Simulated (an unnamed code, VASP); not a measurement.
## AgI in VASP and in the unnamed code

File INCAR:

```
PREC = Accurate ; ENCUT = 520
EDIFF = 1E-8 ; ISMEAR = -1
SIGMA = 0.03 ; LREAL = F
LASPH = T ; NELM = 60
ALGO = Fast ; ISIF = 2
LWAVE = F ; LCHARG = F
LEFG = T ; NBANDS = 16
```

The input KPOINTS:

```
regular mesh
0
Gamma
  9 9 9
```

File POSCAR:

```
AgI
1.0
    0.0000000000      3.0220689902      3.0220689902
    3.0220689902      0.0000000000      3.0220689902
    3.0220689902      3.0220689902      0.0000000000
Ag I
1 1
Direct
    0.0000000000      0.0000000000      0.0000000000
    0.5000000000      0.5000000000      0.5000000000
```

Input for the unnamed code:

```yaml
crystal:
  lattice:
    - [0.0, 3.0220689902, 3.0220689902]
    - [3.0220689902, 0.0, 3.0220689902]
    - [3.0220689902, 3.0220689902, 0.0]
  atoms:
    - { symbol: Ag, position: [0.0, 0.0, 0.0] }
    - { symbol: I, position: [0.5, 0.5, 0.5] }
kpoints:
  mp_grid: { grid: [9, 9, 9] }
scf:
  occupations: { method: fermi_dirac, width: 0.03 }
hamiltonian:
  xc: lda
  pseudopotentials: { kind: paw }
output:
  forces: true
  stress: true
  eigenvalues: true
  efg: { contact_densities: true }
```

Change from the starting cell: volume scaled by 0.9405, PAW files.

Alike in both runs: task electric field gradients; functional LDA; k mesh 9 × 9 × 9; occupations fermi-dirac, width 0.03 eV; no spin polarisation.

|  | VASP | unnamed code |
| --- | --- | --- |
| version | VASP 6.6.1 | unnamed code |
| potentials or method | VASP PAW LDA potentials, release 64 (Ag, I) | PAW with the unnamed code's default frozen-core files, scalar-relativistic |
| plane-wave cutoff (eV) | 520 | 420 |
| valence electrons in the cell | 18 | 36 |

|  | VASP | unnamed code | unnamed code less VASP |
| --- | --- | --- | --- |
| pressure (GPa) | -3.3 | -3.3 | -0.03 |
| Vzz of the field gradient on the site that differs most (V/Å²) | 0.0 | 0.0 | 0.00 |

The two sets of potentials don't hold the same shells in valence. The unnamed code warned: «gradients_without_spin_orbit».

Caveats: spin-orbit coupling is left out, which moves the levels of the heavy elements; an odd mesh through Γ misses points on the zone boundary, where band edges often lie.
